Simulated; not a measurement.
Runs of the program on ScF3. The structure is cubic, space group Pm-3m (No. 221). Conventional cell: a = 4.012 Å, b = 4.012 Å, c = 4.012 Å, α = 90.00°, β = 90.00°, γ = 90.00°. Sc (site symmetry m-3m) is surrounded by 6 F at 2.01 Å. F (site symmetry 4/mmm) has 2 Sc at 2.01 Å as nearest neighbours.

| task | level | potentials or basis | spin | U | cell | k mesh | cutoff (eV) | smearing | start of the occupations | double counting | hubbard projectors | passes for which the start of the occupations is held | relax f tol | basis error allowed | other keys | mesh quality | gap on the mesh (eV) | pressure (GPa) | moment (μB) | relaxed volume (Å³/atom) |
| --- | --- | --- | --- | --- | --- | --- | --- | --- | --- | --- | --- | --- | --- | --- | --- | --- | --- | --- | --- | --- |
| relaxation of the atoms | r2SCAN | all-electron PAW datasets made for the crystal | collinear, random start | - | atoms relaxed from: cell strained at random at fixed volume | 5 × 5 × 5 | - | fermi-dirac 0.1 eV | - | - | - | - | - | - | - | not flagged | 7.06 | 1.2 | 0.00 | - |
| single point | PBE | all-electron LAPW, scalar-relativistic | off | - | as given | 4 × 4 × 4 | 338 | fermi-dirac 0.03 eV | - | - | - | - | - | 0.003 eV/atom | - | not flagged | (b) | 3.7 | - | - |
| band structure | RPBE+D3(BJ)+U | all-electron LAPW, scalar-relativistic | off | Sc d U = 5.3 eV | as given | 7 × 7 × 7 | 488 | fermi-dirac 0.025 eV | auto | fll | ortho-atomic | - | - | 0.0001 eV/atom | hamiltonian.pseudopotentials.lapw.basis_error = 0.0001 | not flagged | 7.77 | (a) | - | - |
| relaxation of cell and atoms | RPBE+U | all-electron LAPW, inner shells corrected to Dirac's equation | collinear, random start | Sc d U = 3 eV | relaxed from: volume scaled by 1.08 | 7 × 7 × 7 | - | fermi-dirac 0.025 eV | hund_eg_first | amf | ortho-atomic | 11 | - | 0.001 eV/atom | - | not flagged | 6.16 | 0.0 | 0.00 | 17.29 |
| relaxation of cell and atoms | r2SCAN-PBE | all-electron LAPW, inner shells corrected to Dirac's equation | collinear, random start | - | relaxed | 7 × 7 × 7 | - | gaussian 0.05 eV | - | - | - | - | 0.02 | 0.001 eV/atom | relax.f_tol = 0.02; relax.max_displacement = 0.3; … | not flagged | 7.40 | 0.0 | 0.00 | 16.16 |
| single point | PBE | all-electron LAPW, scalar-relativistic | off | - | as given | 3 × 3 × 3 | 355 | fermi-dirac 0.03 eV | - | - | - | - | - | 0.002 eV/atom | - | coarse | 6.48 | (c) | - | - |
| band structure | PBEsol+D3(BJ)+U | all-electron LAPW, scalar-relativistic | off | Sc d U = 4 eV | atoms moved at random, drawn with an rms of 0.1 Å | 7 × 7 × 7 | 413 | fixed | auto | amf | ortho-atomic | - | - | 0.001 eV/atom | - | not flagged | 6.49 | 0.2 | - | - |

Q: Fill in the values left out.

A: (a) 7.0; (b) 6.34; (c) 3.8.

Caveats: some runs use coarse meshes; an odd mesh through Γ misses points on the zone boundary, where band edges often lie (some runs); the starting moments weren't kept (some runs); U is the effective U less J, on atomic orbitals that reach past the spheres (some runs); the relaxation stopped at its first step, so nothing moved (some runs); the program listed the state as in doubt (some runs); the typed start of the occupations wasn't kept (some runs).

The runs don't all hold the same shells in valence.

Wall time of the runs with 4 atoms in the input: PBE single point (2 runs), 1.3 to 2.8 s each; RPBE+D3(BJ)+U band structure, 17 s; r2SCAN-PBE cell relaxation, 25 s; r2SCAN relaxation, 43 s; PBEsol+D3(BJ)+U band structure, 70 s; RPBE+U cell relaxation, 1.8 min. They ran on 2 threads of AMD EPYC 9R45 (Zen 5) or Intel Xeon 6975P-C (Granite Rapids). Launch command: `dft run input.yaml --threads 2 --pin off --max-ram 5120MiB --backend cpu --events-out ev --progress --plain --runs-dir out`. Each time covers all that its run computed. The hosts were shared, so the times are rough. The program was a development build.
